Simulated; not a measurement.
Mo2N (space group I4_1/amd) relaxed with several functionals (plane waves to 420 eV, scalar-relativistic PAW, no spin-orbit coupling, symmetry kept). The database cell has 11.76 Å³/atom; its temperature or method isn't stated, so the comparison with it is no error of the functional. No moments.

```tsv
functional	conventional cell	V (Å³/atom)	against the database cell (%)	gap on mesh (eV)	largest moment (μB)
PBE	a = 4.253 Å, b = 4.253 Å, c = 8.029 Å, α = 90.00°, β = 90.00°, γ = 90.00°	12.11	2.9	0.00	0.00
PBEsol	a = 4.213 Å, b = 4.213 Å, c = 7.955 Å, α = 90.00°, β = 90.00°, γ = 90.00°	11.77	0.1	0.00	0.00
PBE+D3(BJ)	a = 4.224 Å, b = 4.224 Å, c = 7.935 Å, α = 90.00°, β = 90.00°, γ = 90.00°	11.80	0.3	0.00	0.00
```

Cost: 3 of the runs behind this (inputs of 6 atoms) took 1.8 to 4.3 min of wall time each, on one thread of Arm Neoverse V1 (where recorded). Some hosts were shared, and the program was a development build.
